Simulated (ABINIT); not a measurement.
# ScGe (Cmcm) in ABINIT: single point with LDA

Aim: the single point of ScGe with LDA.

Everything below comes from runs of ABINIT 10.8.3 (patched build). Logs are shortened: lines on timing, memory, paths and dates and some standing lists are left out, and cuts for length are marked. The log counts tension as positive stress, the text compression.

## (1) Starting point

The structure is orthorhombic, space group Cmcm (No. 63). Conventional cell: a = 4.010 Å, b = 10.102 Å, c = 3.775 Å, α = 90.00°, β = 90.00°, γ = 90.00°. Around Ge (site symmetry m2m) lie 2 Ge at 2.61 Å and 5 Sc at 2.76 to 2.80 Å. Sc (site symmetry m2m) is surrounded by 7 Ge at 2.76 to 3.04 Å.

The cell comes from a database or a generator and needn't be the stable form of this composition.

## (2) Single point, LDA

The input, run.abi:

```
# Pseudopotentials
pp_dirpath "./"
pseudos "Ge.upf, Sc.upf"

# Structure
acell 3*1.0
rprim
     3.7886087666    -9.5446977006     0.0000000000
     3.7886087666     9.5446977006     0.0000000000
     0.0000000000     0.0000000000     7.1336299678
ntypat 2
znucl 32 21
natom 4
typat 1 1 2 2
xred
     0.4104928300     0.5895071700     0.7500000000
     0.5895071700     0.4104928300     0.2500000000
     0.1369907300     0.8630092700     0.7500000000
     0.8630092700     0.1369907300     0.2500000000
chkprim 0
chksymtnons 0
tolsym 1.0e-6

# Plane-wave basis
ecut 39.0

# k points
kptopt 1
ngkpt 5 5 5
nshiftk 1
shiftk 0.0 0.0 0.0

# Exchange and correlation
ixc 7

# Bands and occupations
nband 30
occopt 3
tsmear 0.05 eV

# SCF cycle
nstep 100
tolvrs 1.0e-10

# Output
iomode 3
prtwf 0
prteig 0
prtebands 0
enunit 1
prtden 1
prtvha 1
prtvclmb 1
prtpot 1
prtelf 1
```

Potentials or basis: PseudoDojo NC SR LDA v0.4.1 standard.

Command:

```bash
abinit run.abi > log 2>&1
```

run.abo:

```text
.Version 10.8.3 of ABINIT
 Symmetries : space group Cm c m (# 63); Bravais oC (1-face-center ortho.)
================================================================================
 Values of the parameters that define the memory need of the present run
     intxc =       0    ionmov =       0      iscf =       7    lmnmax =       6
     lnmax =       6     mgfft =      60  mpssoang =       3    mqgrid =    3001
     natom =       4  nloc_mem =       1    nspden =       1   nspinor =       1
    nsppol =       1      nsym =       8    n1xccc =    2501    ntypat =       2
    occopt =       3   xclevel =       1
       mpw =        6021          nfft =      162000          nkpt =          27
================================================================================
================================================================================

--------------------------------------------------------------------------------
------------- Echo of variables that govern the present computation ------------
--------------------------------------------------------------------------------
 -outvars: echo values of preprocessed input variables --------
            acell      1.0000000000E+00  1.0000000000E+00  1.0000000000E+00 Bohr
              amu      7.26100000E+01  4.49559100E+01
          chkprim           0
      chksymtnons           0
             ecut      3.90000000E+01 Hartree
           enunit           1
              ixc           7
         kptrlatt        5    0    0      0    5    0      0    0    5
          kptrlen      3.56681498E+01
            natom           4
            nband          30
            ngfft          60      60      45
             nkpt          27
            nstep         100
             nsym           8
           ntypat           2
           occopt           3
        prtebands           0
           prteig           0
           prtelf           1
           prtpot           1
         prtvclmb           1
           prtvha           1
            prtwf           0
            rprim      3.7886087666E+00 -9.5446977006E+00  0.0000000000E+00
                       3.7886087666E+00  9.5446977006E+00  0.0000000000E+00
                       0.0000000000E+00  0.0000000000E+00  7.1336299678E+00
          spgroup          63
           tolsym      1.00000000E-06
           tolvrs      1.00000000E-10
           tsmear      1.83746611E-03 Hartree
            typat      1  1  2  2
           xangst      2.0048454190E+00  9.0417216333E-01  2.8312158056E+00
                       2.0048454190E+00 -9.0417216333E-01  9.4373860185E-01
                       2.0048454190E+00  3.6670009449E+00  2.8312158056E+00
                       2.0048454190E+00 -3.6670009449E+00  9.4373860185E-01
            xcart      3.7886087666E+00  1.7086377594E+00  5.3502224758E+00
                       3.7886087666E+00 -1.7086377594E+00  1.7834074920E+00
                       3.7886087666E+00  6.9296274893E+00  5.3502224758E+00
                       3.7886087666E+00 -6.9296274893E+00  1.7834074920E+00
             xred      4.1049283000E-01  5.8950717000E-01  7.5000000000E-01
                       5.8950717000E-01  4.1049283000E-01  2.5000000000E-01
                       1.3699073000E-01  8.6300927000E-01  7.5000000000E-01
                       8.6300927000E-01  1.3699073000E-01  2.5000000000E-01
            znucl       32.00000   21.00000

================================================================================

 chkinp: Checking input parameters for consistency.

================================================================================
== DATASET  1 ==================================================================

--- !DatasetInfo
iteration_state: {dtset: 1, }
dimensions: {natom: 4, nkpt: 27, mband: 30, nsppol: 1, nspinor: 1, nspden: 1, mpw: 6021, }
cutoff_energies: {ecut:  39.0, pawecutdg:  -1.0, }
electrons: {nelect:   5.00000000E+01, charge:   0.00000000E+00, occopt:   3.00000000E+00, tsmear:   1.83746611E-03, }
meta: {optdriver: 0, ionmov: 0, optcell: 0, iscf: 7, paral_kgb: 0, }
...

 Exchange-correlation functional for the present dataset will be:
  LDA: Perdew-Wang 92 LSD fit to Ceperley-Alder data - ixc=7
  J.P.Perdew and Y.Wang, PRB 45, 13244 (1992)

 Real(R)+Recip(G) space primitive vectors, cartesian coordinates (Bohr,Bohr^-1):
 R(1)=  3.7886088 -9.5446977  0.0000000  G(1)=  0.1319746 -0.0523851  0.0000000
 R(2)=  3.7886088  9.5446977  0.0000000  G(2)=  0.1319746  0.0523851  0.0000000
 R(3)=  0.0000000  0.0000000  7.1336300  G(3)=  0.0000000  0.0000000  0.1401811
 Unit cell volume ucvol=  5.1592018E+02 bohr^3
 Angles (23,13,12)=  9.00000000E+01  9.00000000E+01  1.36700443E+02 degrees

 getcut: wavevector=  0.0000  0.0000  0.0000  ngfft=  60  60  45
[... 71 lines left out ...]
- [  3.7886088,   9.5446977,   0.0000000, ]
- [  0.0000000,   0.0000000,   7.1336300, ]
lattice_lengths: [  10.26912,   10.26912,    7.13363, ]
lattice_angles: [ 90.000,  90.000, 136.700, ] # degrees, (23, 13, 12)
lattice_volume:   5.1592018E+02
convergence: {deltae: -4.661E-12, res2:  7.965E-11, residm:  4.686E-04, diffor: null, }
etotal    :  -2.75333139E+02
entropy   :   0.00000000E+00
fermie    :   2.65761222E-01
cartesian_stress_tensor: # hartree/bohr^3
- [  2.03242431E-04,   0.00000000E+00,   0.00000000E+00, ]
- [  0.00000000E+00,   2.04600906E-04,   0.00000000E+00, ]
- [  0.00000000E+00,   0.00000000E+00,   1.77315934E-04, ]
pressure_GPa:  -5.7387E+00
xred      :
- [  4.1049E-01,   5.8951E-01,   7.5000E-01, Ge]
- [  5.8951E-01,   4.1049E-01,   2.5000E-01, Ge]
- [  1.3699E-01,   8.6301E-01,   7.5000E-01, Sc]
- [  8.6301E-01,   1.3699E-01,   2.5000E-01, Sc]
cartesian_forces: # hartree/bohr
- [  4.85958067E-23,   8.97412408E-05,   2.31910154E-25, ]
- [  7.10575978E-21,  -8.97412408E-05,  -2.31910154E-25, ]
- [  2.01993014E-19,   2.19352467E-03,  -0.00000000E+00, ]
- [ -2.09147370E-19,  -2.19352467E-03,  -0.00000000E+00, ]
force_length_stats: {min:   8.97412408E-05, max:   2.19352467E-03, mean:   1.14163295E-03, }
...

 Integrated electronic density in atomic spheres:
 ------------------------------------------------
 Atom  Sphere_radius  Integrated_density
    1        2.00000         11.60769062
    2        2.00000         11.60769062
    3        2.00000          8.47526857
    4        2.00000          8.47526857
================================================================================

 ----iterations are completed or convergence reached----

 Mean square residual over all n,k,spin=   35.962E-07; max=  46.855E-05
 reduced coordinates (array xred) for    4 atoms
       0.410492830000      0.589507170000      0.750000000000
       0.589507170000      0.410492830000      0.250000000000
       0.136990730000      0.863009270000      0.750000000000
       0.863009270000      0.136990730000      0.250000000000
 rms dE/dt=  1.2098E-02; max dE/dt=  2.0937E-02; dE/dt below (all hartree)
    1       0.000856553015     -0.000856553015     -0.000000000000
    2      -0.000856553015      0.000856553015      0.000000000000
    3       0.020936529833     -0.020936529833      0.000000000000
    4      -0.020936529833      0.020936529833      0.000000000000

 cartesian coordinates (angstrom) at end:
    1      2.00484541895193     0.90417216333485     2.83121580556012
    2      2.00484541895193    -0.90417216333485     0.94373860185337
    3      2.00484541895193     3.66700094491319     2.83121580556012
    4      2.00484541895193    -3.66700094491319     0.94373860185337

 cartesian forces (hartree/bohr) at end:
    1      0.00000000000000     0.00008974124081     0.00000000000000
    2      0.00000000000000    -0.00008974124081    -0.00000000000000
    3      0.00000000000000     0.00219352466568    -0.00000000000000
    4     -0.00000000000000    -0.00219352466568    -0.00000000000000
 frms,max,avg= 8.9625182E-04 2.1935247E-03   0.000E+00  0.000E+00  0.000E+00 h/b

 cartesian forces (eV/Angstrom) at end:
    1      0.00000000000000     0.00461468014348     0.00000000000000
    2      0.00000000000000    -0.00461468014348    -0.00000000000000
    3      0.00000000000000     0.11279557344617    -0.00000000000000
    4     -0.00000000000000    -0.11279557344617    -0.00000000000000
 frms,max,avg= 4.6087122E-02 1.1279557E-01   0.000E+00  0.000E+00  0.000E+00 e/A
 length scales=  1.000000000000  1.000000000000  1.000000000000 bohr
              =  0.529177210544  0.529177210544  0.529177210544 angstroms
 Fermi (or HOMO) energy (eV) =   7.23173   Average Vxc (eV)= -11.43086
 Eigenvalues (   eV  ) for nkpt=  27  k points:
 kpt#   1, nband= 30, wtk=  0.00800, kpt=  0.0000  0.0000  0.0000 (reduced coord)
 -41.66605  -41.63615  -20.69242  -20.60568  -20.57874  -20.57874  -20.50707  -20.49463
 -17.16521  -17.12277  -17.04991  -17.03343  -17.02436  -17.00749  -16.99779  -16.97365
 -16.95080  -16.94313   -4.08360    0.27615    4.00176    5.50313    6.12388    6.47136
   7.47754    7.76790    8.33975    9.07282    9.24997    9.43979
 prteigrs : prtvol=0 or 1, do not print more k-points.

--- !EnergyTerms
iteration_state     : {dtset: 1, }
comment             : Components of total free energy in Hartree
kinetic             :  1.69402664679933E+02
hartree             :  6.82270050121183E+01
xc                  : -5.90775496885507E+01
Ewald energy        : -1.75975354053099E+02
psp_core            :  8.51998890568323E+00
local_psp           : -1.98250090173946E+02
non_local_psp       : -8.81793260404356E+01
internal            : -2.75332661358296E+02
'-kT*entropy'       : -4.77460683481263E-04
total_energy        : -2.75333138818980E+02
total_energy_eV     : -7.49219638672157E+03
band_energy         : -2.60674328218622E+01
...

 Cartesian components of stress tensor (hartree/bohr^3)
  sigma(1 1)=  2.03242431E-04  sigma(3 2)=  0.00000000E+00
  sigma(2 2)=  2.04600906E-04  sigma(3 1)=  0.00000000E+00
  sigma(3 3)=  1.77315934E-04  sigma(2 1)=  0.00000000E+00

-Cartesian components of stress tensor (GPa)         [Pressure= -5.7387E+00 GPa]
- sigma(1 1)=  5.97959876E+00  sigma(3 2)=  0.00000000E+00
- sigma(2 2)=  6.01956649E+00  sigma(3 1)=  0.00000000E+00
- sigma(3 3)=  5.21681489E+00  sigma(2 1)=  0.00000000E+00

== END DATASET(S) ==============================================================
================================================================================

 -outvars: echo values of variables after computation  --------
            acell      1.0000000000E+00  1.0000000000E+00  1.0000000000E+00 Bohr
           etotal     -2.7533313882E+02
            fcart      4.8595806727E-23  8.9741240810E-05  2.3191015410E-25
                       7.1057597845E-21 -8.9741240810E-05 -2.3191015410E-25
                       2.0199301431E-19  2.1935246657E-03 -0.0000000000E+00
                      -2.0914736990E-19 -2.1935246657E-03 -0.0000000000E+00
            rprim      3.7886087666E+00 -9.5446977006E+00  0.0000000000E+00
                       3.7886087666E+00  9.5446977006E+00  0.0000000000E+00
                       0.0000000000E+00  0.0000000000E+00  7.1336299678E+00
           strten      2.0324243088E-04  2.0460090628E-04  1.7731593390E-04
                       0.0000000000E+00  0.0000000000E+00  0.0000000000E+00
           xangst      2.0048454190E+00  9.0417216333E-01  2.8312158056E+00
                       2.0048454190E+00 -9.0417216333E-01  9.4373860185E-01
                       2.0048454190E+00  3.6670009449E+00  2.8312158056E+00
                       2.0048454190E+00 -3.6670009449E+00  9.4373860185E-01
             xred      4.1049283000E-01  5.8950717000E-01  7.5000000000E-01
                       5.8950717000E-01  4.1049283000E-01  2.5000000000E-01
                       1.3699073000E-01  8.6300927000E-01  7.5000000000E-01
                       8.6300927000E-01  1.3699073000E-01  2.5000000000E-01
 Calculation completed.
```

Wall time 7.1 min (1 thread of Arm Neoverse V1, shared host); peak memory 0.16 GiB.

What came out:

```
Free energy                                           : -7492.1964 eV
Pressure                                              : -5.7 GPa
Largest force                                         : 0.113 eV/Å
Band gap on the k mesh                                : none (metal or under the smearing width)
Valence electrons inside the program's atomic spheres : Ge 11.61; Sc 8.48
```

Forces in eV/Å, atoms in the order of the input:
```
Ge   0.000  0.005  0.000
Ge   0.000 -0.005  0.000
Sc   0.000  0.113  0.000
Sc   0.000 -0.113  0.000
```

Stress tensor (GPa, compression positive):
```
-5.98  0.00  0.00
 0.00 -6.02  0.00
 0.00  0.00 -5.22
```

Levels at points of the mesh, in eV from the Fermi level:
```csv
k point,band 21,band 22,band 23,band 24,band 25,band 26,band 27,band 28,band 29,band 30
"(0.00, 0.00, 0.00)",-3.23,-1.73,-1.11,-0.76,0.25,0.54,1.11,1.84,2.02,2.21
```
